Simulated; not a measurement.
MnPt3:

```
CELL_PARAMETERS angstrom
3.90000 0.00000 0.00000
0.00000 3.90000 0.00000
0.00000 0.00000 3.90000
ATOMIC_POSITIONS crystal
Pt 0.50000 0.50000 0.00000
Pt 0.50000 0.00000 0.50000
Pt 0.00000 0.50000 0.50000
Mn 0.00000 0.00000 0.00000
```

Base run:

```yaml
Program: an electronic-structure code
Functional: PBEsol
Potentials_or_basis: built-in PAW
Cutoff: "420 eV (not typed: the program's choice for these potentials)"
k_mesh: 7 × 7 × 7
Occupations: fermi-dirac, width 0.05 eV
Spin: no spin polarisation
```

Its results: band gap on the k mesh none (metal or under the smearing width); pressure -15.3 GPa.

The run is repeated on the same cell with these changes: spin from no spin polarisation to collinear spin, random start. What comes out?

Band gap on the k mesh none (metal or under the smearing width); pressure -4.9 GPa; net moment 4.21 μB per cell; site moments Pt +0.15; Mn +3.74 μB.

Caveats: the PAW data sets come from PBE, with cores solved anew for the run's functional, which leaves a small shift of forces and pressure.

Cost: of two timed runs behind this (PBEsol single point; inputs of 4 atoms), the shorter needed 2.8 s of wall time and the longer 10 s, on 2 threads of Intel Xeon at 2.5 GHz (Skylake/Cascade Lake). The hosts were shared with other jobs. The program was a development build.
